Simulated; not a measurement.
input.yaml

```yaml
crystal:
  lattice:
    - [3.5108433357, 0.0, 0.0]
    - [0.0, 3.5108433357, 0.0]
    - [0.0, 0.0, 3.5108433357]
  atoms:
    - { symbol: Ga, position: [0.0, 0.0, 0.0] }
    - { symbol: Cu, position: [0.5, 0.0, 0.5] }
    - { symbol: Cu, position: [0.5, 0.5, 0.0] }
    - { symbol: Cu, position: [0.0, 0.5, 0.5] }
basis:
  ecutwfc: 420
kpoints:
  mp_grid: { grid: [12, 12, 12] }
hamiltonian:
  xc: lda
scf:
  occupations: { method: gaussian, width: 0.1 }
output:
  forces: true
  stress: true
  eigenvalues: true
```

It can be run as
```bash
dft run input.yaml --threads 1 --pin off --backend cpu --events-out ev --progress --plain --runs-dir out  # memory cap (--max-ram) not shown
```

Theory: DFT LDA, scalar-relativistic, plane waves, PAW.

Abridged output (iterations and final results):

```
SCF iter   1: F=—  HF=-23374.488321 eV  |F-HF|=—  |Δ(HF+E_count)|=         —  Δρ=1.81e-2  dr2=6.21e-2  ethr=1.77e-3  ⟨swp⟩=5.3  Hψ=11861  notcnv=0  defer=71
SCF iter   2: F=—  HF=-23374.471761 eV  |F-HF|=—  |Δ(HF+E_count)|=   1.66e-2  Δρ=2.11e-3  dr2=1.14e-3  ethr=8.86e-5  ⟨swp⟩=2.1  Hψ=6210  notcnv=0  defer=166
SCF iter   3: F=—  HF=-23374.471001 eV  |F-HF|=—  |Δ(HF+E_count)|=   7.60e-4  Δρ=2.19e-3  dr2=9.98e-4  ethr=1.63e-6  ⟨swp⟩=2.1  Hψ=5815  notcnv=0  defer=166
SCF iter   4: F=—  HF=-23374.470721 eV  |F-HF|=—  |Δ(HF+E_count)|=   2.81e-4  Δρ=5.58e-4  dr2=1.14e-4  ethr=1.43e-6  ⟨swp⟩=1.1  Hψ=3389  notcnv=0  defer=166
SCF iter   5: F=—  HF=-23374.470696 eV  |F-HF|=—  |Δ(HF+E_count)|=   2.45e-5  Δρ=2.09e-4  dr2=1.26e-5  ethr=1.63e-7  ⟨swp⟩=2.0  Hψ=5204  notcnv=0  defer=166
SCF iter   6: F=—  HF=-23374.470685 eV  |F-HF|=—  |Δ(HF+E_count)|=   1.13e-5  Δρ=5.72e-5  dr2=1.51e-6  ethr=1.80e-8  ⟨swp⟩=2.1  Hψ=5295  notcnv=0  defer=166
SCF iter   7: F=—  HF=-23374.470686 eV  |F-HF|=—  |Δ(HF+E_count)|=   9.51e-7  Δρ=2.35e-5  dr2=3.23e-7  ethr=2.15e-9  ⟨swp⟩=2.0  Hψ=5306  notcnv=0  defer=166
SCF iter   8: F=-23374.470686 eV  HF=-23374.470686 eV  |F-HF|=4.18e-8  |Δ(HF+E_count)|=   1.70e-8  Δρ=9.02e-6  dr2=5.12e-8  ethr=1.43e-10  ⟨swp⟩=8.0  Hψ=15313  notcnv=0
SCF 1 converged in 8 iterations: F = -23374.470686 eV  dr2 = 5.12e-8
SCF converged after 8 iterations
Free energy (F): -23374.470686 eV
Harris-Foulkes:  -23374.470686 eV  (|F-HF|=4.18e-8)
Internal energy: -23374.464645 eV  (E = F + TS)
E sigma→0 (E₀):  -23374.467665 eV
Entropy (-TS):   -0.006040 eV (-1.510 meV/atom)
Fermi energy:    18.702102 eV
--- Per-component energies (eV) ---
  E_band       = -929.783170
  E_kinetic    = 1027.073088
  E_local      = -13287.388757  (includes V_loc(G=0)·N_el)
  E_nonlocal   = 1606.775020
  E_hartree    = 5950.298321
  E_xc         = -342.769368
  E_vxc        = -413.995304  (∫ρ·V_xc dr)
  E_paw        = -6688.799748  (= ΣΔE_a)
  E_vpaw       = -1762.864271  (= ΣTr[D̂ρ^β])
  E_aug_tail   = 0.000632  (compensation charges beyond the density's cutoff)
  E_ewald      = -11642.731293
  E_core_change = 3.077460  (= ΣΔE_core)
  E_smearing   = -0.006040  (= −TS)
--- Forces (eV/Å), atoms counted from 1 ---
  atom   1  Ga     0.00000000     0.00000000     0.00000000
  atom   2  Cu     0.00000000     0.00000000     0.00000000
  atom   3  Cu     0.00000000     0.00000000     0.00000000
  atom   4  Cu     0.00000000     0.00000000     0.00000000
--- Stress (GPa, compression-positive) ---
       13.456664       0.000000       0.000000
        0.000000      13.456664       0.000000
        0.000000       0.000000      13.456664
  P = ⅓ Tr σ = 13.4567 GPa (134.567 kbar)
--- Band table (eV; the first three rows and the last of 84) ---
  k-point 0: bands = ["-93.8206", "-93.7991", "-93.7991", "-51.6912", "-51.6912", "-51.6912", "-51.6575", "-51.6575", "-51.6575", "-51.5262", "-51.5262", "-51.5262", "3.4257", "3.4257", "3.5019", "3.5019", "3.5019", "6.5053", "12.5209", "13.6407", "13.6407", "13.7392", "13.7392", "13.7392", "15.4065", "15.4065", "15.4065", "16.0872", "16.0872", "16.3610", "16.6268", "16.6268", "16.6268", "18.0376", "18.0376", "18.0376", "23.2192", "24.5092", "24.5092", "29.6288", "29.6288", "29.6288"]
  k-point 1: bands = ["-93.8203", "-93.7994", "-93.7991", "-51.6904", "-51.6904", "-51.6902", "-51.6578", "-51.6578", "-51.6576", "-51.5274", "-51.5267", "-51.5267", "3.4277", "3.4328", "3.5020", "3.5020", "3.5025", "6.5924", "12.5460", "13.5842", "13.6844", "13.7489", "13.7489", "13.7521", "15.3511", "15.3511", "15.3907", "16.0460", "16.0866", "16.3331", "16.4720", "16.4720", "16.6269", "17.5756", "18.3235", "18.3235", "23.4324", "24.5298", "25.0071", "29.2930", "29.3650", "29.3650"]
  k-point 2: bands = ["-93.8194", "-93.8003", "-93.7990", "-51.6882", "-51.6882", "-51.6872", "-51.6586", "-51.6586", "-51.6577", "-51.5307", "-51.5282", "-51.5282", "3.4330", "3.4519", "3.5024", "3.5024", "3.5042", "6.8524", "12.5872", "13.3993", "13.7748", "13.7748", "13.7886", "13.8106", "15.2094", "15.2094", "15.3462", "15.9087", "16.0817", "16.1948", "16.1948", "16.2535", "16.6271", "16.6828", "18.9768", "18.9768", "23.6560", "24.5921", "26.4711", "28.3956", "28.3956", "28.5216"]
  k-point 83: bands = ["-93.8062", "-93.8062", "-93.8062", "-51.7103", "-51.7103", "-51.7103", "-51.6339", "-51.6213", "-51.6213", "-51.6213", "-51.5015", "-51.5015", "3.4320", "3.4320", "3.4320", "3.5916", "3.5916", "10.7516", "13.2225", "13.2225", "13.2225", "14.7167", "14.7167", "14.7167", "15.1624", "15.1624", "15.1624", "15.5209", "15.5209", "15.5209", "15.6414", "15.6414", "16.4282", "16.4282", "16.4282", "16.9067", "19.1926", "21.3266", "21.3266", "21.3266", "37.6505", "37.6505"]
```

The calculation finished and met its thresholds.

Time and hardware: the LDA single point behind this (4 atoms in its input) took 8.8 s (wall time) on one thread (processor not recorded). The program was a development build.
